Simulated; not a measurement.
## Au: the effect of functional

Au:

```xyz
1
Lattice="-1.6898 1.6898 1.6898 1.6898 -1.6898 1.6898 1.6898 1.6898 -1.6898" Properties=species:S:1:pos:R:3 pbc="T T T"
Au    0.0000    0.0000    0.0000
```

This isn't the form of Au at room conditions, which is fcc.

The cell isn't the ideal one: volume scaled by 1.06.

Alike in all runs:

- Program: an electronic-structure code
- Task: single point
- Potentials or basis: all-electron LAPW, scalar-relativistic
- Cutoff: 240 eV (chosen from the basis error)
- Basis error allowed: 0.001 eV/atom
- k mesh: 11 × 11 × 11
- Occupations: fermi-dirac, width 0.05 eV
- Spin: no spin polarisation

```tsv
functional	pressure (GPa)
LDA	?
PBEsol	-14.4
r2SCAN	-10.3
```

Task: What does the run with functional LDA give?

Result: Pressure -18.2 GPa.

Runs at the PBE level aren't shown here.

Wall-clock times: LDA single point, 6.2 s; PBEsol single point, 6.6 s; r2SCAN single point, 9.7 s. They ran on one thread of Arm Neoverse V2. Each time covers all that its run computed. The hosts were shared, so the times are rough. The program was a development build.
